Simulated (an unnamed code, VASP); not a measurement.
This is a calculation of VO2 for the unnamed code.

The input input.yaml:

```yaml
crystal:
  lattice:
    - [2.5287117431, -1.5437535675, 0.0]
    - [2.5287117431, 1.5437535675, 0.0]
    - [-1.5631924587, 0.0, 4.8350393906]
  atoms:
    - { symbol: V, position: [0.0, 0.0, 0.0], spin: 2.0 }
    - { symbol: O, position: [0.261671, 0.261671, 0.79892] }
    - { symbol: O, position: [0.738329, 0.738329, 0.20108] }
hamiltonian:
  xc: pbe
  pseudopotentials: { kind: paw }
magnetization:
  spin_polarized: true
kpoints:
  mp_grid: { grid: [10, 10, 6] }
scf:
  occupations: { method: fermi_dirac, width: 0.05 }
output:
  forces: true
  stress: true
  eigenvalues: true
```

Potentials or basis: unnamed-code PAW.

Command:

```bash
$ dft run input.yaml --threads 1 --pin off --max-ram 3584MiB --backend cpu --events-out ev --progress --plain --runs-dir out
```

Question: Set up the same calculation for VASP 6.6.1. Potentials there: VASP PAW PBE potentials, release 64 (V_sv, O).

Answer: As run (the cutoff follows the program's own potentials):

Contents of INCAR:

```
SYSTEM = VO2
PREC = Accurate ; ENCUT = 520
EDIFF = 1E-7 ; ISMEAR = -1
SIGMA = 0.05 ; LREAL = .False.
LASPH = .True. ; NELM = 150
ALGO = Normal ; ISIF = 2
LWAVE = .False. ; LCHARG = .False.
ISPIN = 2 ; MAGMOM = 2 0 0
LORBIT = 11 ; LMAXMIX = 4
GGA = PE ; NBANDS = 24
```

Contents of KPOINTS:

```
regular mesh
0
Gamma
  10 10 6
  0 0 0
```

POSCAR

```
VO2
1.0
    2.5287117431     -1.5437535675      0.0000000000
    2.5287117431      1.5437535675      0.0000000000
   -1.5631924587      0.0000000000      4.8350393906
V O
1 2
Direct
    0.0000000000      0.0000000000      0.0000000000
    0.2616710000      0.2616710000      0.7989200000
    0.7383290000      0.7383290000      0.2010800000
```

Potentials or basis: VASP PAW PBE potentials, release 64 (V_sv, O).

Launch:

```sh
$ cat potpaw_PBE.64/V_sv/POTCAR potpaw_PBE.64/O/POTCAR > POTCAR
$ mpirun -np 1 vasp_std > vasp.out
```

Both were run:

|  | VASP | unnamed code | unnamed code less VASP |
| --- | --- | --- | --- |
| gap on the k mesh at the Fermi level (eV) | none | none | - |
| pressure (GPa) | -9.6 | -10.3 | -0.69 |
| largest component of the traceless stress (GPa) | 4.69 | 5.11 | +0.412 |
| rms of the force components (eV/Å) | 0.321 | 0.346 | +0.0250 |
| net moment per atom (μB) | 0.33 | 0.33 | 0.000 |
| size of the moment on the site where the two differ most (μB) | 1.04 | 0.83 | -0.211 |

Site moments also hang on the region over which each program counts them. Atom by atom the forces differ by 0.030 eV/Å (rms over components). A gap of «none» marks a metal or a gap that the smearing closes. With one functional, cell and mesh, what is left measures potentials, basis and numerics.

Caveats: semilocal functionals often make such compounds metallic where correlation or magnetic order opens a gap, which also shifts bond lengths; the pressure holds a Pulay correction of +0.7 GPa for the finite cutoff (unnamed code).

How long it took:

- unnamed code: 13 s of wall time on 1 thread of an Intel Xeon at 2.3 GHz, started by `dft run input.yaml --threads 1 --pin off --max-ram 3584MiB --backend cpu --events-out ev --progress --plain --runs-dir out`.

Each time is that of a single run on a shared host, so it is rough. A time includes anything else that the run computed. The unnamed code was a development build.
